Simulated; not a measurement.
# Ideal shear of a crystal plane in HBr

Computed with an electronic-structure code, DFT PBEsol, scalar-relativistic, plane waves, PAW. The runs took a 420 eV cutoff, a Γ-centred 5×5×2 mesh and Gaussian smearing (0.05 eV). No spin polarisation. Energies are free energies at this smearing, counted from the undisturbed cell; pressure is positive in compression.

Zero of the scan (relaxed at this level; it needn't be the usual structure):

```
CELL_PARAMETERS angstrom
-3.29802 -2.65444 0.00000
0.00000 0.00000 -5.19607
6.59604 -10.61776 0.00000
ATOMIC_POSITIONS crystal
H 0.64024 0.19255 0.15347
H 0.30690 0.19255 0.48680
H 0.97357 0.19255 0.82014
H 0.02643 0.69255 0.84656
H 0.69310 0.69255 0.17990
H 0.35976 0.69255 0.51323
Br 0.50869 0.98645 0.08769
Br 0.17536 0.98645 0.42103
Br 0.84202 0.98645 0.75436
Br 0.15798 0.48645 0.91234
Br 0.82464 0.48645 0.24567
Br 0.49131 0.48645 0.57901
```

The cell holds molecules and no dispersion correction was added, so their binding is poorly described.

The cut lies on the cell's a–b face, a (1 1 0) plane (indices in the standard cell, whose axes needn't be the Cartesian ones shown) of area 22.00 Å², between layers 2.18 Å apart. Vector c is tilted by f times 0·a + 1·b (length 5.196 Å) with the atoms' Cartesian places fixed: one unrelaxed fault a cell. The traction is dγ/du, the slope of γ against the slip u in Å. Some rows repeat others by symmetry and weren't run.

| f | γ (mJ/m²) | traction (GPa) |
| --- | --- | --- |
| 0.0000 | 0 | 0.0 |
| 0.1000 | 18 | 0.8 |
| 0.2000 | 90 | 2.1 |
| 0.3000 | 241 | 3.6 |
| 0.4000 | 432 | 3.2 |
| 0.5000 | 526 | 0.0 |
| 0.6000 | 432 | -3.2 |
| 0.7000 | 241 | -3.6 |
| 0.8000 | 90 | -2.1 |
| 0.9000 | 18 | -0.8 |

Read off the first barrier and the stress needed to climb it, and compare with Frenkel's sinusoid.

The first sampled maximum lies at f = 0.500, a slip of 2.60 Å, with γ ≈ 526 mJ/m², which stands in for the unstable fault energy γ_us, and the steepest sampled slope before it is 3.6 GPa. A sinusoid γ = γ_us sin²(πu/λ) with its maximum there has λ = 5.20 Å and a largest slope πγ_us/λ = 3.2 GPa (1 mJ/m² per Å = 0.01 GPa). The stand-in is too high: the stress and forces give a traction of 5.4 GPa across the line at this point, so it is no saddle, and slip that bends off the line crosses lower.

Is there a metastable fault on this line?

Apart from points where γ returns to about zero, no local minimum shows among the samples, so at this sampling the line offers no fault for a dislocation to split on; a fault can still lie off the line.

The cut is rigid; relaxing the faces lowers these energies and usually the stresses.

Cost: 6 runs of about 0.56 core-minutes in all, on AMD EPYC 9R45 (Zen 5) (shared hosts).